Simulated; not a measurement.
Starting structure, CO put at a hollow As-As-As site (GaAs, F-43m (No. 216), (1 1 1) face):

```yaml
crystal:
  lattice:
    - [4.00100, 0.00000, 0.00000]
    - [-2.00050, 3.46497, 0.00000]
    - [0.00000, 0.00000, 27.50031]
  atoms:
    - { symbol: As, position: [0.00000, 0.00000, 0.30909] }
    - { symbol: Ga, position: [0.33333, 0.66667, 0.33879] }
    - { symbol: As, position: [0.33333, 0.66667, 0.42788] }
    - { symbol: Ga, position: [0.66667, 0.33333, 0.45564] }
    - { symbol: As, position: [0.66667, 0.33333, 0.54921] }
    - { symbol: Ga, position: [0.00000, 0.00000, 0.57504] }
    - { symbol: C, position: [0.33333, 0.66667, 0.55467] }
    - { symbol: O, position: [0.33333, 0.66667, 0.59649] }
```

All numbers below come from an electronic-structure code, DFT PBEsol, scalar-relativistic, plane waves, PAW. Plane waves to 420 eV, a k mesh through Γ of 9×9×1 on the computed 8-atom cell and Gaussian smearing (0.05 eV); no spin polarisation. The cell repeats along c with a dipole correction in the vacuum.

Atoms 1, 2, 3 (counted from 1) are held. The cell is fixed. Force threshold 0.03 eV/Å.

Q: Where does it end?

A: The energy falls by 3.949 eV in 16 steps, to:

```xyz
8
Lattice="4.0010 0.0000 0.0000 -2.0005 3.4650 0.0000 0.0000 0.0000 27.5003" Properties=species:S:1:pos:R:3 pbc="T T T"
As    0.0000    0.0000    8.5000
Ga    0.0000    2.3100    9.3167
As    0.0000    2.3100   11.7668
Ga    2.0005    1.1550   12.5595
As    2.0005    1.1550   15.0748
Ga    0.0000    0.0000   15.8342
C     0.0000    2.3100   17.7313
O     0.0000    2.3100   18.8748
```

The end is the local minimum or symmetric point that this start leads to. The slab is only 7.4 Å thick, so the energy isn't converged with thickness.

Cost: 1 run of about 3.8 core-minutes, on Intel Xeon 6975P-C (Granite Rapids) (shared hosts).